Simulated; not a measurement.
**Self-consistent states of Li₂CuO₂ (Immm)**

Level of theory: PBE+U, U = 7.0 eV, J = 0.7 eV (Liechtenstein form) on Cu d, fully localised double counting, scalar-relativistic datasets, 420 eV, PAW set soft_2, 8×8×8 mesh, Gaussian smearing of 0.05 eV; plane-wave PAW code unnamed.

```
CELL_PARAMETERS angstrom
-1.43011 1.82724 4.68870
1.43011 -1.82724 4.68870
1.43011 1.82724 -4.68870
ATOMIC_POSITIONS crystal
Li 0.78690 0.28690 0.50000
Li 0.21310 0.71310 0.50000
Cu 0.50000 0.00000 0.50000
O 0.35770 0.35770 0.00000
O 0.64230 0.64230 0.00000
```

The structure is that of a cell as deposited in COD, unrelaxed.

Cell and atoms stay fixed, and the cell was started in 11 ways, without spin–orbit coupling. The starts were built for 9 d electrons on Cu, a formal count that the converged states needn't keep. Starting moments of the plain starts: Cu3 1.00 μB (atoms counted from 1).

Energies count from the lowest free state found; constrained states (a lock kept on the moments, or spin off) can lie above or below free ones. A natural orbital (eigenvector of a shell's occupation matrix) is counted as filled above 0.75 (0.9 in a metal) and as partly filled from 0.35 up to that; ↑ and ↓ are the spin channels.

| state | reached from | ΔE (meV/atom) | gap (eV) | P (GPa) | cell spin moment (μB) | site spin moments (μB) | shell filling | Hubbard energy (eV/cell) | flags |
| --- | --- | --- | --- | --- | --- | --- | --- | --- | --- |
| 1 | ferromagnetic start, free, natural orbitals of the symmetric run filled by rank; ferromagnetic start, free, symmetry kept, no search; ferromagnetic start, free, default search; 1 more | 0.0 | 1.07 | 3.9 | 1.00 | Cu 0.61; O 0.17 | Cu 5↑ 4↓(+1 partly), 9.37 e | 0.95 | – |
| 2 | total moment locked, 1.00 μB per cell (constrained) | 0.0 | 1.07 | 3.9 | 1.00 | Cu 0.61; O 0.17 | Cu 5↑ 4↓(+1 partly), 9.37 e | 0.95 | – |
| 3 | site moments held at Cu3 0.58 μB (constrained) | 0.6 | 0.89 | – | 1.00 | Cu 0.58; O 0.18 | Cu 5↑ 4↓(+1 partly), 9.39 e | 0.96 | – |
| 4 | site moments held at Cu3 0.49 μB (constrained) | 8.1 | 0.40 | – | 1.00 | Cu 0.49; O 0.21 | Cu 5↑ 4↓(+1 partly), 9.43 e | 0.98 | – |
| 5 | total moment locked, 0.75 μB per cell (constrained) | 32.1 | metal | 4.4 | 0.75 | Cu 0.49; O 0.12 | Cu 5↑ 4↓(+1 partly), 9.44 e | 1.05 | – |
| 6 | total moment locked, 1.10 μB per cell (constrained) | 41.1 | metal | 4.6 | 1.10 | Cu 0.63; O 0.20 | Cu 5↑ 4↓(+1 partly), 9.37 e | 0.96 | mesh too coarse for this metal |
| 7 | total moment locked at zero, no site moments, 0.00 μB per cell (constrained) | 95.6 | metal | 5.1 | 0.00 | under 0.05 | Cu 4↑(+1 partly) 4↓(+1 partly), 9.55 e | 1.20 | – |
| 8 | no spin polarisation | 95.6 | metal | 5.1 | 0.00 | under 0.05 | Cu 4 filled, 1 partly in each spin, 9.55 e | 1.20 | – |

The lowest free state (state 1) has a gap of 1.07 eV and a whole-number cell moment of 1 μB, as a collinear insulator must have. Its natural occupations are Cu3 spin up: 0.98 0.99 1.00 1.00 1.00; Cu3 spin down: 0.43 0.97 1.00 1.00 1.00. Since all bands are wholly filled or empty, the fractional occupations (0.43) come from mixing of the shell with the neighbours' orbitals (covalency), not from partly filled bands.

All 4 free starts end within 3 meV/atom of the lowest, so here the result hardly hangs on the start.

With one Cu ion in the cell, Cu moments can't oppose each other.

In the lowest free state the fixed cell carries a pressure of 3.9 GPa and forces up to 0.45 eV/Å; relaxing would change energies and could change the order of close states.

The lowest state found needn't be the ground state of this level of theory. For metallic states the mesh is coarse, so energy differences carry some meV/atom. The cell holds one Cu ion, so the antiparallel Cu order, through which DFT+U opens the gap of many cuprates, can't form in it. U wasn't fitted or computed for this material, so the results show what this U gives and needn't match the real solid. Where a metal has almost no states within the smearing of the Fermi level on this mesh, its moment and stress follow whole counts of k-points and would move on a finer mesh. Stress under a held lock on site moments or directions isn't converged. Gaps are Kohn–Sham gaps over the k-mesh alone and may be smaller between its points.

Timing: 11 timed runs behind this (inputs of 5 atoms) took 3.2 to 14 s of wall time each (median 8.5 s), on 4 threads of Arm Neoverse V1. Launch command: `dft run input.yaml --threads 4 --pin off --max-ram 6144MiB --backend cpu --events-out ev --progress --plain --runs-dir out`. The hosts were shared, and the program was a development build.
